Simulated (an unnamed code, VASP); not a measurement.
Given: the input of a run of the unnamed code on CuNi.

File input.yaml:

```yaml
crystal:
  lattice:
    - [2.4715642062, 0.0, 0.0]
    - [-1.2357821031, 2.1404373897, 0.0]
    - [0.0, 0.0, 4.0999737]
  atoms:
    - { symbol: Cu, position: [0.0, 0.0, 0.5], spin: 0.6 }
    - { symbol: Ni, position: [0.6666666667, 0.3333333333, 0.0], spin: 1.0 }
hamiltonian:
  xc: pbesol
  pseudopotentials: { kind: paw }
magnetization:
  spin_polarized: true
kpoints:
  mp_grid: { grid: [12, 12, 7] }
scf:
  occupations: { method: gaussian, width: 0.05 }
output:
  forces: true
  stress: true
  eigenvalues: true
```

Potentials or basis: unnamed-code PAW.

Run with:

```console
$ dft run input.yaml --threads 2 --pin off --max-ram 5632MiB --backend cpu --events-out ev --progress --plain --runs-dir out
```

Problem. Translate it to VASP 6.6.1. Potentials there: VASP PAW PBE potentials, release 64 (Cu, Ni).

Solution. As run (the cutoff follows the program's own potentials):

The input run.py:

```python
from ase.calculators.vasp import Vasp
from ase.dft.bandgap import bandgap
from ase.io import read

atoms = read('POSCAR')
atoms.set_initial_magnetic_moments([0.6, 1.0])
calc = Vasp(
    directory='calc',
    xc='pbesol',
    pp='PBE',
    setups='minimal',
    prec='Accurate',
    encut=500,
    ediff=1e-06,
    ismear=0,
    sigma=0.05,
    lreal=False,
    lasph=True,
    nelm=100,
    algo='Normal',
    isif=2,
    lwave=False,
    lcharg=True,
    ispin=2,
    lorbit=11,
    lmaxmix=4,
    lelf=True,
    lvhar=True,
    kpts=[12, 12, 7],
    gamma=True,
    nbands=22,
)
atoms.calc = calc

print('energy (eV):', atoms.get_potential_energy())
print('free energy (eV):', atoms.get_potential_energy(force_consistent=True))
print('forces (eV/A):')
print(atoms.get_forces())
print('stress (eV/A^3, Voigt):', atoms.get_stress())
print('Fermi level (eV):', calc.get_fermi_level())
print('moment (muB):', atoms.get_magnetic_moment())
print('site moments (muB):', atoms.get_magnetic_moments())
gap, top, bottom = bandgap(calc)
print('band gap (eV):', gap, 'from (spin, k, band)', top, 'to', bottom)
```

Contents of POSCAR:

```
CuNi
1.0
    2.4715642062      0.0000000000      0.0000000000
   -1.2357821031      2.1404373897      0.0000000000
    0.0000000000      0.0000000000      4.0999737000
Cu Ni
1 1
Direct
    0.0000000000      0.0000000000      0.5000000000
    0.6666666667      0.3333333333      0.0000000000
```

Potentials or basis: VASP PAW PBE potentials, release 64 (Cu, Ni).

The run is started by

```sh
$ python run.py
```

Both were run:

|  | VASP | unnamed code | unnamed code less VASP |
| --- | --- | --- | --- |
| gap on the k mesh at the Fermi level (eV) | none | none | - |
| pressure (GPa) | -0.9 | -1.3 | -0.36 |
| largest component of the traceless stress (GPa) | 0.32 | 0.43 | +0.109 |
| net moment per atom (μB) | 0.00 | 0.00 | -0.001 |

A gap of «none» marks a metal or a gap that the smearing closes. The functional is the same, so the differences come from potentials, cutoffs and numerics. The two sets of potentials don't hold the same shells in valence.

Caveats: the PAW data sets were made with another functional, which shifts forces and pressure a little (VASP); the PAW data sets come from PBE, with cores solved anew for the run's functional, which leaves a small shift of forces and pressure (unnamed code); the starting moments weren't kept (unnamed code).

Time and hardware:

|  | unnamed code | VASP |
| --- | --- | --- |
| wall time | 5.7 s | not given |
| run on | 2 threads | 1 core |
| processor | Intel Xeon Platinum 8488C (Sapphire Rapids) | Intel Xeon Platinum 8175M (Skylake/Cascade Lake) |
| launch command | `dft run input.yaml --threads 2 --pin off --max-ram 5632MiB --backend cpu --events-out ev --progress --plain --runs-dir out` | `python run.py` |

Each time is that of a single run on a shared host, so it is rough. A run may also have computed things that aren't shown. The unnamed code was a development build.
